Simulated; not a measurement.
# Li: energy and pressure over a range of volumes

One table from this session's results is given with a row withheld; the runs are named, their logs left out.

Program: an electronic-structure code. Level of theory: DFT r²SCAN, scalar-relativistic. These are calculated values, not measurements.

### Starting point

The structure is cubic, space group Im-3m (No. 229). The conventional cell has a = 3.439 Å, b = 3.439 Å, c = 3.439 Å, α = 90.00°, β = 90.00°, γ = 90.00°. Li (site symmetry m-3m) is surrounded by 8 Li at 2.98 Å.

Structure file:

```xyz
1
Lattice="-1.7197 1.7197 1.7197 1.7197 -1.7197 1.7197 1.7197 1.7197 -1.7197" Properties=species:S:1:pos:R:3 pbc="T T T"
Li    0.0000    0.0000    0.0000
```

The cell is one relaxed in the Materials Project, used as it stands.

Set-up of the first run:

input.yaml reads:

```yaml
crystal:
  lattice:
    - [-1.6848499777, 1.6848499777, 1.6848499777]
    - [1.6848499777, -1.6848499777, 1.6848499777]
    - [1.6848499777, 1.6848499777, -1.6848499777]
  atoms:
    - { symbol: Li, position: [0.0, 0.0, 0.0] }
kpoints:
  mp_grid: { grid: [17, 17, 17] }
scf:
  occupations: { method: fermi_dirac, width: 0.05 }
hamiltonian:
  xc: r2scan
  pseudopotentials: { kind: all_electron, lapw: { basis_error: 0.0005 } }
output:
  forces: true
  stress: true
  eigenvalues: true
```

Run with:

```console
$ dft run input.yaml --threads 1 --pin off --max-ram 2048MiB --backend cpu --events-out ev --progress --plain --runs-dir out
```

Among the steps run: Volume × 0.9405, LAPW; Volume × 0.9405, PAW; Volume × 0.9405, crystal datasets; Volume × 0.98, LAPW; Volume × 0.98, PAW; Volume × 1.02, LAPW; Volume × 1.02, PAW; Volume × 1.06, LAPW; Volume × 1.06, PAW; Volume × 1.06, crystal datasets.

One table of the session follows, with a row left open; its other results are not shown here.

It belongs to the step «Fits». 

| method | volume (Å³/atom) | pressure (GPa) |
| --- | --- | --- |
| LAPW | 19.131 | 1.45 |
| LAPW | 19.935 | 0.77 |
| LAPW | 20.342 | 0.46 |
| LAPW | 20.748 | 0.19 |
| LAPW | 21.562 | ? |
| PAW | 19.131 | 1.44 |
| PAW | 19.935 | 0.76 |
| PAW | 20.342 | 0.46 |
| PAW | 20.748 | 0.18 |
| PAW | 21.562 | -0.31 |
| crystal datasets | 19.131 | 1.45 |
| crystal datasets | 20.342 | 0.46 |
| crystal datasets | 21.562 | -0.31 |

**Question.** Estimate the row for LAPW, 21.562.

As computed: pressure (GPa): -0.30. In the column «pressure (GPa)» it lies between crystal datasets, 21.562 (-0.31) and PAW, 20.748 (0.18).

Caveats from the session: Warnings in the runs' records: crystal datasets made.

Cost: 13 timed runs behind this needed 2.5 to 83 s of wall time each (median 3.5 s), on one thread of Arm Neoverse V1. The hosts were shared, so the times are rough. The program was a development build.
